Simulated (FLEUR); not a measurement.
# Ta2C (P-3m1) in FLEUR: a series of runs

Runs on Ta2C. Level: PBEsol. Tasks: band structure.

Everything below comes from runs of FLEUR MaX-R8.1 (later development tree). Logs are shortened: lines on timing, memory, paths and dates and some standing lists are left out, and cuts for length are marked.

## 1. The crystal as given

The structure is trigonal, space group P-3m1 (No. 164). The conventional cell has a = 3.106 Å, b = 3.106 Å, c = 4.946 Å, α = 90.00°, β = 90.00°, γ = 120.00°. Ta (site symmetry 3m) is surrounded by 3 C at 2.18 Å. Around C (site symmetry -3m) lie 6 Ta at 2.18 Å.

## 2. Band structure, PBEsol

inp.xml reads:

```xml
<?xml version="1.0" encoding="UTF-8" standalone="no"?>
<fleurInput fleurInputVersion="0.39">
   <comment>
      Ta2C                                                                                                
   </comment>
   <calculationSetup>
      <cutoffs Kmax="4.93" Gmax="15.3" GmaxXC="15.3" numbands="0"/>
      <scfLoop itmax="60" minDistance="0.00001" maxIterBroyd="15" imix="Anderson" alpha="0.05" precondParam="0.0" spinf="2.0" sdNocoIR="T"/>
      <coreElectrons ctail="T" frcor="F" kcrel="0" coretail_lmax="0"/>
      <xcFunctional name="PBEs" relativisticCorrections="F"/>
      <magnetism jspins="1"/>
      <soc l_soc="F" theta="0.0" phi="0.0" spav="F"/>
      <expertModes spex="0" secvar="F"/>
      <geometryOptimization l_f="F" forcealpha="1.0" forcemix="BFGS" epsdisp="0.00001" epsforce="0.00001"/>
      <ldaU l_linMix="F" mixParam="0.05" spinf="1.0"/>
   </calculationSetup>
   <cell>
      <bzIntegration valenceElectrons="58.0" mode="hist" fermiSmearingEnergy="0.00183747">
         <kPointListSelection listName="default-1"/>
         <!-- k-points included here -->
         <xi:include xmlns:xi="http://www.w3.org/2001/XInclude" href="kpts.xml"> </xi:include>
      </bzIntegration>
      <!-- symmetry operations included here -->
      <xi:include xmlns:xi="http://www.w3.org/2001/XInclude" href="sym.xml"> </xi:include>
      <bulkLattice scale="1.0">
         <bravaisMatrix>
            <row-1>    5.8693003703951403     0.0000000000000000     0.0000000000000000</row-1>
[... 31 lines left out ...]
         <lo type="SCLO" l="0" n="2" eDeriv="2"/>
         <lo type="SCLO" l="1" n="2" eDeriv="2"/>
         <lo type="SCLO" l="2" n="3" eDeriv="2"/>
      </species>
   </atomSpecies>
   <atomGroups>
      <atomGroup species="Tantalum (Ta)">
         <relPos label="                   1">-1.000/3.000 1.000/3.000 -.2520100000</relPos>
         <relPos label="                   2">1.000/3.000 -1.000/3.000 .2520100000</relPos>
         <force calculate="T" relaxXYZ="TTT"/>
      </atomGroup>
      <atomGroup species="Carbon (C)">
         <relPos label="                   3">.0000000000 .0000000000 .0000000000</relPos>
         <force calculate="T" relaxXYZ="TTT"/>
      </atomGroup>
   </atomGroups>
   <output dos="F" band="F" slice="F">
      <checks vchk="F" cdinf="F"/>
      <bandDOS minEnergy="-.5*Htr" maxEnergy="0.5*Htr" sigma="0.015" storeEVData="T"/>
      <vacuumDOS vacdos="F" integ="F" star="F" nstars="0" locx1="0.0" locy1="0.0" locx2="0.0" locy2="0.0" nstm="0" tworkf="0.0"/>
      <unfoldingBand unfoldBand="F" supercellX="1" supercellY="1" supercellZ="1"/>
      <plotting iplot="0" polar="F">
         <plot TwoD="T" vec1="  1.0  0.0  0.0" vec2="  0.0  1.0  0.0" vec3="  0.0  0.0  1.0" zero="  0.0  0.0  0.0" file="plot"/>
      </plotting>
      <chargeDensitySlicing numkpt="0" minEigenval="0.0" maxEigenval="0.0" nnne="0" pallst="F"/>
      <specialOutput eonly="F"/>
      <moessbauerParams electricFieldGradient="T" isomerShift="T" coreHyperfine="T" valenceHyperfine="T"/>
      <magneticCircularDichroism mcd="F" energyLo="-10.0" energyUp="0.0"/>
   </output>
  <!-- We include the file relax.xml here to enable relaxations (see documentation) -->
  <xi:include xmlns:xi="http://www.w3.org/2001/XInclude" href="relax.xml"> <xi:fallback/> </xi:include>
</fleurInput>
```

crystal.txt reads:

```
Ta2C
&input cartesian=F /
3.1059000000  0.0000000000  0.0000000000
-1.5529500000  2.6897883016  0.0000000000
0.0000000000  0.0000000000  4.9464000000
1.8897261246
1.0 1.0 1.0

3
73 0.6666666667  0.3333333333  0.7479900000
73 0.3333333333  0.6666666667  0.2520100000
6 0.0000000000  0.0000000000  0.0000000000

&kpt div1=10 div2=10 div3=6 gamma=T /
```

inp.xml (bands) reads:

```
<?xml version="1.0" encoding="UTF-8" standalone="no"?>
<fleurInput fleurInputVersion="0.39">
   <comment>
      Ta2C                                                                                                
   </comment>
   <calculationSetup>
      <cutoffs Kmax="4.93" Gmax="15.3" GmaxXC="15.3" numbands="0"/>
      <scfLoop itmax="60" minDistance="0.00001" maxIterBroyd="15" imix="Anderson" alpha="0.05" precondParam="0.0" spinf="2.0" sdNocoIR="T"/>
      <coreElectrons ctail="T" frcor="F" kcrel="0" coretail_lmax="0"/>
      <xcFunctional name="PBEs" relativisticCorrections="F"/>
      <magnetism jspins="1"/>
      <soc l_soc="F" theta="0.0" phi="0.0" spav="F"/>
      <expertModes spex="0" secvar="F"/>
      <geometryOptimization l_f="F" forcealpha="1.0" forcemix="BFGS" epsdisp="0.00001" epsforce="0.00001"/>
      <ldaU l_linMix="F" mixParam="0.05" spinf="1.0"/>
   </calculationSetup>
   <cell>
      <bzIntegration valenceElectrons="58.0" mode="hist" fermiSmearingEnergy="0.00183747">
         <kPointListSelection listName="path-1"/>
         <!-- k-points included here -->
         <xi:include xmlns:xi="http://www.w3.org/2001/XInclude" href="kpts.xml"> </xi:include>
      </bzIntegration>
      <!-- symmetry operations included here -->
      <xi:include xmlns:xi="http://www.w3.org/2001/XInclude" href="sym.xml"> </xi:include>
      <bulkLattice scale="1.0">
         <bravaisMatrix>
[... 30 lines left out ...]
         </electronConfig>
         <energyParameters s="2" p="2" d="3" f="4"/>
         <lo type="SCLO" l="0" n="2" eDeriv="2"/>
         <lo type="SCLO" l="1" n="2" eDeriv="2"/>
         <lo type="SCLO" l="2" n="3" eDeriv="2"/>
      </species>
   </atomSpecies>
   <atomGroups>
      <atomGroup species="Tantalum (Ta)">
         <relPos label="                   1">-1.000/3.000 1.000/3.000 -.2520100000</relPos>
         <relPos label="                   2">1.000/3.000 -1.000/3.000 .2520100000</relPos>
         <force calculate="T" relaxXYZ="TTT"/>
      </atomGroup>
      <atomGroup species="Carbon (C)">
         <relPos label="                   3">.0000000000 .0000000000 .0000000000</relPos>
         <force calculate="T" relaxXYZ="TTT"/>
      </atomGroup>
   </atomGroups>
   <output dos="F" band="T" slice="F">
      <checks vchk="F" cdinf="F"/>
      <bandDOS minEnergy="-.5*Htr" maxEnergy="0.5*Htr" sigma="0.015" storeEVData="T"/>
      <vacuumDOS vacdos="F" integ="F" star="F" nstars="0" locx1="0.0" locy1="0.0" locx2="0.0" locy2="0.0" nstm="0" tworkf="0.0"/>
      <unfoldingBand unfoldBand="F" supercellX="1" supercellY="1" supercellZ="1"/>
      <plotting iplot="0" polar="F">
         <plot TwoD="T" vec1="  1.0  0.0  0.0" vec2="  0.0  1.0  0.0" vec3="  0.0  0.0  1.0" zero="  0.0  0.0  0.0" file="plot"/>
      </plotting>
      <chargeDensitySlicing numkpt="0" minEigenval="0.0" maxEigenval="0.0" nnne="0" pallst="F"/>
      <specialOutput eonly="F"/>
      <moessbauerParams electricFieldGradient="T" isomerShift="T" coreHyperfine="T" valenceHyperfine="T"/>
      <magneticCircularDichroism mcd="F" energyLo="-10.0" energyUp="0.0"/>
   </output>
  <!-- We include the file relax.xml here to enable relaxations (see documentation) -->
  <xi:include xmlns:xi="http://www.w3.org/2001/XInclude" href="relax.xml"> <xi:fallback/> </xi:include>
</fleurInput>
```

Potentials or basis: all-electron, FLAPW.

The run is started by

```
$ inpgen -f crystal.txt -profile fastHighL
$ # inp.xml edited to the form shown
$ fleur_MPI
$ fleur_MPI   # second run, on inp.xml (bands)
```

Output:

```text
Welcome to FLEUR        (www.flapw.de)
      MaX-Release 8.1          (www.max-centre.eu)

 ========== k-point set info ==========
 Selected k-point list: default-1
 k-point list type: mesh
 10 x 10 x 6
 Number of k points: 72

 ------------Calculation Setup---------------------------
 Number of MPI-tasks      :            1
 Number of PE/node        :            1
 Number of OMP-threads    :            1
 Most efficient MPI parallelization for:
           1           2           3           4           6           8           9          12          18          24          36          72
 Additional eigenvalue parallelization possible
 Number of basis functions:          664
 Approximate size of matrices (H+S) per k-point:         0.007 GB
 --------------------------------------------------------
Nuclear radius smaller than smallest radial mesh point for atom type 2 -- skipping its core isomer shift
Nuclear radius smaller than smallest radial mesh point for atom type 2 -- skipping its isomer shift
 Iteration:     1   Distance:      23.60669047 me/bohr^3
Nuclear radius smaller than smallest radial mesh point for atom type 2 -- skipping its core isomer shift
Nuclear radius smaller than smallest radial mesh point for atom type 2 -- skipping its isomer shift
 Iteration:     2   Distance:      19.81794200 me/bohr^3
Nuclear radius smaller than smallest radial mesh point for atom type 2 -- skipping its core isomer shift
Nuclear radius smaller than smallest radial mesh point for atom type 2 -- skipping its isomer shift
 Iteration:     3   Distance:       8.56263757 me/bohr^3
Nuclear radius smaller than smallest radial mesh point for atom type 2 -- skipping its core isomer shift
Nuclear radius smaller than smallest radial mesh point for atom type 2 -- skipping its isomer shift
 Iteration:     4   Distance:       6.05803015 me/bohr^3
Nuclear radius smaller than smallest radial mesh point for atom type 2 -- skipping its core isomer shift
Nuclear radius smaller than smallest radial mesh point for atom type 2 -- skipping its isomer shift
 Iteration:     5   Distance:       2.05352440 me/bohr^3
Nuclear radius smaller than smallest radial mesh point for atom type 2 -- skipping its core isomer shift
Nuclear radius smaller than smallest radial mesh point for atom type 2 -- skipping its isomer shift
 Iteration:     6   Distance:       0.97426577 me/bohr^3
Nuclear radius smaller than smallest radial mesh point for atom type 2 -- skipping its core isomer shift
Nuclear radius smaller than smallest radial mesh point for atom type 2 -- skipping its isomer shift
 Iteration:     7   Distance:       0.83226654 me/bohr^3
Nuclear radius smaller than smallest radial mesh point for atom type 2 -- skipping its core isomer shift
Nuclear radius smaller than smallest radial mesh point for atom type 2 -- skipping its isomer shift
 Iteration:     8   Distance:       0.23745993 me/bohr^3
Nuclear radius smaller than smallest radial mesh point for atom type 2 -- skipping its core isomer shift
Nuclear radius smaller than smallest radial mesh point for atom type 2 -- skipping its isomer shift
 Iteration:     9   Distance:       0.08635242 me/bohr^3
Nuclear radius smaller than smallest radial mesh point for atom type 2 -- skipping its core isomer shift
Nuclear radius smaller than smallest radial mesh point for atom type 2 -- skipping its isomer shift
 Iteration:    10   Distance:       0.04069027 me/bohr^3
Nuclear radius smaller than smallest radial mesh point for atom type 2 -- skipping its core isomer shift
Nuclear radius smaller than smallest radial mesh point for atom type 2 -- skipping its isomer shift
 Iteration:    11   Distance:       0.00693975 me/bohr^3
Nuclear radius smaller than smallest radial mesh point for atom type 2 -- skipping its core isomer shift
Nuclear radius smaller than smallest radial mesh point for atom type 2 -- skipping its isomer shift
 Iteration:    12   Distance:       0.00647860 me/bohr^3
Nuclear radius smaller than smallest radial mesh point for atom type 2 -- skipping its core isomer shift
Nuclear radius smaller than smallest radial mesh point for atom type 2 -- skipping its isomer shift
 Iteration:    13   Distance:       0.00054479 me/bohr^3
Nuclear radius smaller than smallest radial mesh point for atom type 2 -- skipping its core isomer shift
Nuclear radius smaller than smallest radial mesh point for atom type 2 -- skipping its isomer shift
 Iteration:    14   Distance:       0.00006475 me/bohr^3
Nuclear radius smaller than smallest radial mesh point for atom type 2 -- skipping its core isomer shift
Nuclear radius smaller than smallest radial mesh point for atom type 2 -- skipping its isomer shift
 Iteration:    15   Distance:       0.00004735 me/bohr^3
Nuclear radius smaller than smallest radial mesh point for atom type 2 -- skipping its core isomer shift
Nuclear radius smaller than smallest radial mesh point for atom type 2 -- skipping its isomer shift
 Iteration:    16   Distance:       0.00004343 me/bohr^3
Nuclear radius smaller than smallest radial mesh point for atom type 2 -- skipping its core isomer shift
Nuclear radius smaller than smallest radial mesh point for atom type 2 -- skipping its isomer shift
 Iteration:    17   Distance:       0.00001843 me/bohr^3
Nuclear radius smaller than smallest radial mesh point for atom type 2 -- skipping its core isomer shift
Nuclear radius smaller than smallest radial mesh point for atom type 2 -- skipping its isomer shift
 Iteration:    18   Distance:       0.00000389 me/bohr^3

 ********************************************************************
 Run finished successfully
 Stop message:
   all done
 ********************************************************************
```

Wall time 3.7 min (1 thread of Arm Neoverse V1, shared host); peak memory 0.09 GiB.

Results:

```yaml
Free_energy: -851198.7679 eV
Band_gap_along_the_path: none (metal or under the smearing width)
Valence_electrons_inside_the_program's_atomic_spheres: Ta 24.41; C 2.34 (radii Ta 2.36, C 1.46 bohr)
```

Levels at the corners of the path, in eV from the Fermi level:
| point | band 27 | band 28 | band 29 | band 30 | band 31 | band 32 |
| --- | --- | --- | --- | --- | --- | --- |
| Γ | -3.03 | -0.05 | 0.48 | 0.48 | 1.10 | 1.10 |
| M | -3.73 | -1.81 | -0.28 | 3.28 | 3.42 | 4.60 |
| K | -2.54 | -1.79 | -1.79 | 2.53 | 2.53 | 3.63 |
| Γ | -3.03 | -0.05 | 0.48 | 0.48 | 1.10 | 1.10 |
| A | -1.81 | -1.60 | -0.30 | -0.30 | 2.90 | 2.90 |
| L | -2.55 | -1.18 | -1.01 | 1.54 | 1.54 | 4.26 |
| H | -1.54 | -1.14 | -1.14 | 1.23 | 2.35 | 2.35 |
| A | -1.81 | -1.60 | -0.30 | -0.30 | 2.90 | 2.90 |
| L | -2.55 | -1.18 | -1.01 | 1.54 | 1.54 | 4.26 |
| M | -3.73 | -1.81 | -0.28 | 3.28 | 3.42 | 4.60 |
| K | -2.54 | -1.79 | -1.79 | 2.53 | 2.53 | 3.63 |
| H | -1.54 | -1.14 | -1.14 | 1.23 | 2.35 | 2.35 |

Core levels (eV from the Fermi level):
```
atom                                                                                                                                                                                                          levels
1 Ta  1s1/2 -67249.8, 2s1/2 -11542.8, 2p1/2 -11031.2, 2p3/2 -9761.6, 3s1/2 -2640.1, 3p1/2 -2412.8, 3p3/2 -2139.5, 4s1/2 -533.9, 3d3/2 -1755.9, 3d5/2 -1696.3, 4p1/2 -440.3, 4p3/2 -377.3, 4d3/2 -223.5, 4d5/2 -211.9
2 Ta  1s1/2 -67249.8, 2s1/2 -11542.8, 2p1/2 -11031.2, 2p3/2 -9761.6, 3s1/2 -2640.1, 3p1/2 -2412.8, 3p3/2 -2139.5, 4s1/2 -533.9, 3d3/2 -1755.9, 3d5/2 -1696.3, 4p1/2 -440.3, 4p3/2 -377.3, 4d3/2 -223.5, 4d5/2 -211.9
 3 C                                                                                                                                                                                                    1s1/2 -264.2
```

Caveat: spin-orbit coupling is left out, which moves the levels of the heavy elements.

## 3. Band structure, PBEsol, spin-orbit coupling, no magnetisation

Changes to inp.xml since step 2:

```diff
@@ -6,3 +6,3 @@
    <calculationSetup>
-      <cutoffs Kmax="4.93" Gmax="15.3" GmaxXC="15.3" numbands="0"/>
+      <cutoffs Kmax="4.93" Gmax="15.3" GmaxXC="15.3" numbands="150"/>
       <scfLoop itmax="60" minDistance="0.00001" maxIterBroyd="15" imix="Anderson" alpha="0.05" precondParam="0.0" spinf="2.0" sdNocoIR="T"/>
@@ -11,3 +11,3 @@
       <magnetism jspins="1"/>
-      <soc l_soc="F" theta="0.0" phi="0.0" spav="F"/>
+      <soc l_soc="T" theta="0.0" phi="0.0" spav="F"/>
       <expertModes spex="0" secvar="F"/>
```

crystal.txt, as its differences from that of step 2:

```diff
@@ -13,2 +13,3 @@
 
-&kpt div1=10 div2=10 div3=6 gamma=T /
+&soc 0.0 0.0 /
+&kpt div1=8 div2=8 div3=4 gamma=T /
```

Changes to inp.xml (bands) since step 2:

```diff
@@ -6,3 +6,3 @@
    <calculationSetup>
-      <cutoffs Kmax="4.93" Gmax="15.3" GmaxXC="15.3" numbands="0"/>
+      <cutoffs Kmax="4.93" Gmax="15.3" GmaxXC="15.3" numbands="150"/>
       <scfLoop itmax="60" minDistance="0.00001" maxIterBroyd="15" imix="Anderson" alpha="0.05" precondParam="0.0" spinf="2.0" sdNocoIR="T"/>
@@ -11,3 +11,3 @@
       <magnetism jspins="1"/>
-      <soc l_soc="F" theta="0.0" phi="0.0" spav="F"/>
+      <soc l_soc="T" theta="0.0" phi="0.0" spav="F"/>
       <expertModes spex="0" secvar="F"/>
```

Potentials or basis: all-electron, FLAPW.

The run is started by

```
$ inpgen -f crystal.txt -profile fastHighL
$ # inp.xml edited to the form shown
$ fleur_MPI
$ fleur_MPI   # second run, on inp.xml (bands)
```

It took 8.8 min on 1 thread of Arm Neoverse V1, shared host; peak memory 0.22 GiB.

Results (log left out):

* Free energy: -851200.5471 eV
* Band gap along the path: none (metal or under the smearing width)
* Valence electrons inside the program's atomic spheres: Ta 24.41; C 2.34 (radii Ta 2.36, C 1.46 bohr)

Levels at the corners of the path, in eV from the Fermi level:
```csv
point,band 55,band 56,band 57,band 58,band 59,band 60,band 61,band 62
Γ,-0.14,-0.14,0.17,0.17,0.71,0.71,1.04,1.04
M,-1.80,-1.80,-0.29,-0.29,3.16,3.16,3.51,3.51
K,-1.84,-1.84,-1.75,-1.75,2.47,2.47,2.55,2.55
Γ,-0.14,-0.14,0.17,0.17,0.71,0.71,1.04,1.04
A,-1.60,-1.60,-0.50,-0.50,-0.15,-0.15,2.82,2.82
L,-1.15,-1.15,-1.02,-1.02,1.53,1.53,1.53,1.53
H,-1.24,-1.24,-1.07,-1.07,1.21,1.21,2.34,2.34
A,-1.60,-1.60,-0.50,-0.50,-0.15,-0.15,2.82,2.82
L,-1.15,-1.15,-1.02,-1.02,1.53,1.53,1.53,1.53
M,-1.80,-1.80,-0.29,-0.29,3.16,3.16,3.51,3.51
K,-1.84,-1.84,-1.75,-1.75,2.47,2.47,2.55,2.55
H,-1.24,-1.24,-1.07,-1.07,1.21,1.21,2.34,2.34
```

Core levels (eV from the Fermi level):
| atom | levels |
| --- | --- |
| 1 Ta | 1s1/2 -67249.9, 2s1/2 -11542.8, 2p1/2 -11031.2, 2p3/2 -9761.6, 3s1/2 -2640.1, 3p1/2 -2412.8, 3p3/2 -2139.5, 4s1/2 -533.9, 3d3/2 -1755.9, 3d5/2 -1696.4, 4p1/2 -440.3, 4p3/2 -377.3, 4d3/2 -223.5, 4d5/2 -211.9 |
| 2 Ta | 1s1/2 -67249.9, 2s1/2 -11542.8, 2p1/2 -11031.2, 2p3/2 -9761.6, 3s1/2 -2640.1, 3p1/2 -2412.8, 3p3/2 -2139.5, 4s1/2 -533.9, 3d3/2 -1755.9, 3d5/2 -1696.4, 4p1/2 -440.3, 4p3/2 -377.3, 4d3/2 -223.5, 4d5/2 -211.9 |
| 3 C | 1s1/2 -264.2 |

Caveat: spin-orbit coupling is added in second variation on a limited number of bands.
